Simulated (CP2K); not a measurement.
## SnS in CP2K: convergence with eps scf

SnS:

```
CELL_PARAMETERS angstrom
4.10122 0.00000 0.00000
2.05061 3.55176 0.00000
2.05061 1.18392 3.34863
ATOMIC_POSITIONS crystal
Sn 0.50000 0.50000 0.50000
S 0.00000 0.00000 0.00000
```

Measurements of this composition are mostly on another form, of space group No. 62.

* Program: CP2K 2026.2
* Task: single point
* Functional: PBE
* Potentials or basis: POTENTIAL_UZH Sn GTH-PBE-q4, S GTH-PBE-q6; TZVP-MOLOPT-PBE-GTH basis
* Density cutoff: 6123 eV
* k mesh: 6 × 6 × 6
* Occupations: fermi-dirac, width 0.0259 eV
* Spin: no spin polarisation

These are the settings of the first run; the series varies eps scf, with any setting tied to it.

Hardware: 1 thread of Arm Neoverse N1 (shared host).

```csv
eps scf,"energy less the tightest run, at zero smearing (meV/atom)",SCF cycles,CPU time (s),peak memory (GiB)
1.0E-3,0.00,6,10,0.25
1.0E-4,0.00,9,14,0.26
1.0E-5,0.00,12,17,0.26
1.0E-6,0.00,13,19,0.26
1.0E-7,0.00,15,21,0.26
1.0E-8,0.00,16,22,0.26
```

Against the tightest run, the energy stays within 1 meV/atom from 1.0E-3 on. The tightest run that finished is the yardstick and may itself not be fully converged.
